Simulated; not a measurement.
# Property card for Ga2Pt

All numbers below come from an electronic-structure code, DFT r2SCAN, scalar-relativistic, plane waves, PAW.

Settings: cutoff 500 eV, Γ-centred mesh 12×12×12 on the computed 3-atom cell, Gaussian smearing of 0.10 eV; no spin polarisation.

The structure is relaxed at this level of theory with its symmetry kept. Whether it is the stable form of this composition wasn't checked.

Symmetry: Fm-3m, No. 225, cubic system. Conventional cell: a = 5.933 Å, b = 5.933 Å, c = 5.933 Å, α = 90.00°, β = 90.00°, γ = 90.00°. Ga (site symmetry -43m) is surrounded by 4 Pt at 2.57 Å. Around Pt (site symmetry m-3m) lie 8 Ga at 2.57 Å.

```json
{
 "Volume per atom": "117.5 bohr³",
 "Formation energy from the elements' standard states (uncorrected)": "-0.630 eV/atom",
 "Generalised Kohn–Sham band gap": "none (metal)",
 "Density of states at the Fermi level": "1.08 states/eV per cell",
 "Löwdin character within 0.5 eV of the Fermi level": "Ga 4p 60 %, Pt 5d 21 %, Ga 4s 12 %, unprojected 4 %",
 "Bulk modulus": "134 GPa",
 "Its pressure derivative": "5.1",
 "Bader charges (e)": "Ga (2 in the cell) 0.70, Pt (1 in the cell) -1.40"
}
```

Spin-orbit coupling is left out, which matters for the bands of heavy elements.

Time and hardware: 11 of the runs behind this took 7.5 to 61 s of wall time each (median 14 s), on 1 to 2 threads of Arm Neoverse V2 or Intel Xeon Platinum 8259CL (Skylake/Cascade Lake), where recorded. Some hosts were shared with other jobs. The program was a development build.
